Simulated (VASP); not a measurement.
The system is TiPd.

```
Pd Ti
1.0
     2.81471    0.00000    0.00000
     0.00000    2.81471    0.00000
     0.00000    0.00000    3.86576
Pd Ti
1 1
Direct
  0.50000 0.50000 0.50000
  0.00000 0.00000 0.00000
```

The cell comes from a database or a generator and needn't be the stable form of this composition.

```yaml
Program: VASP 6.6.1
Task: relaxation of cell and atoms
Functional: vdW-DF-cx
Potentials_or_basis: VASP PAW PBE potentials, release 64 (Pd, Ti_sv)
Cutoff: 600 eV
k_mesh: 9 × 9 × 7
Occupations: fermi-dirac, width 0.05 eV
Spin: no spin polarisation
```

At the start: pressure -3.3 GPa; volume 15.31 Å³/atom.

How do energy, volume and symmetry change on relaxing?

Over 6 steps the energy falls by 3.3 meV/atom and the volume is 15.01 Å³/atom (-2.0 %); space group P4/mmm (No. 123, to 0.05 Å).

Step by step:
| step | energy change (eV) | largest force (eV/Å) | pressure (GPa) | volume (Å³) |
| --- | --- | --- | --- | --- |
| 1 | 0.0000 | 0.0000 | -3.31 | 30.63 |
| 2 | 0.0050 | 0.0000 | 4.88 | 29.25 |
| 3 | -0.0066 | 0.0000 | 0.02 | 30.02 |
| 4 | -0.0066 | 0.0000 | 0.09 | 30.01 |
| 5 | -0.0066 | 0.0000 | 0.08 | 30.02 |
| 6 | -0.0066 | 0.0000 | 0.07 | 30.02 |

Final structure:
```yaml
crystal:
  lattice:
    - [2.80087, 0.00000, 0.00000]
    - [0.00000, 2.80087, 0.00000]
    - [0.00000, 0.00000, 3.82675]
  atoms:
    - { symbol: Pd, position: [0.50000, 0.50000, 0.50000] }
    - { symbol: Ti, position: [0.00000, 0.00000, 0.00000] }
```

Caveat: the PAW data sets were made with another functional, which shifts forces and pressure a little.

Time and hardware: the vdW-DF-cx cell relaxation behind this (2 atoms in its input) needed 1.9 min of wall time on one MPI rank of Intel Xeon 6975P-C (Granite Rapids). Launch command: `mpirun -np 1 vasp_std > vasp.out`. The host was shared with other jobs, which can slow a run.
